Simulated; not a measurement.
**SbAs: a single-point run**

Wanted: a converged single-point run for SbAs, and a check of what comes out. The structure is shown as the input types it.

Method: DFT, PBE, all-electron PAW with datasets made for the crystal, scalar-relativistic.

1 further run of the same task is left out (it didn't finish).

## 1. The starting structure

Symmetry: R-3m, No. 166, trigonal system. Conventional cell: a = 3.971 Å, b = 3.971 Å, c = 10.691 Å, α = 90.00°, β = 90.00°, γ = 120.00°. Sb (site symmetry -3m) has 6 As at 2.90 Å as nearest neighbours. As (site symmetry -3m) has 6 Sb at 2.90 Å as nearest neighbours.

As a file:

```
CELL_PARAMETERS angstrom
1.98555 1.14636 3.56351
-1.98555 1.14636 3.56351
0.00000 -2.29271 3.56351
ATOMIC_POSITIONS crystal
Sb 0.50000 0.50000 0.50000
As 0.00000 0.00000 0.00000
```

## 2. Input and run

Contents of input.yaml:

```yaml
crystal:
  lattice:
    - [1.9855462169, 1.1463556428, 3.563508745]
    - [-1.9855462169, 1.1463556428, 3.563508745]
    - [0.0, -2.2927112857, 3.563508745]
  atoms:
    - { symbol: Sb, position: [0.5, 0.5, 0.5] }
    - { symbol: As, position: [0.0, 0.0, 0.0] }
kpoints:
  mp_grid: { grid: [11, 11, 11] }
scf:
  max_iter: 50
hamiltonian:
  xc: pbe
  pseudopotentials: { kind: all_electron, datasets: crystal }
output:
  forces: true
  stress: true
  eigenvalues: true
  efg: { contact_densities: true }
```

Command:

```bash
dft run input.yaml --threads 1 --pin off --max-ram 2048MiB --backend cpu --events-out ev --progress --plain --runs-dir out
```

What happens when this is run?

Nothing was computed: the input was turned down at the start. It says: «`scf.occupations.method` is required: fixed only where the cell keeps a band gap throughout the run, explicit beside scf.occupations.values (under evaluate: without them) ...»

Look at the input: scf.occupations.method is missing; scf.occupations.width is missing. A block that this kind of run needs isn't there.

What to do: set scf.occupations.method to fermi_dirac and scf.occupations.width to 0.05.
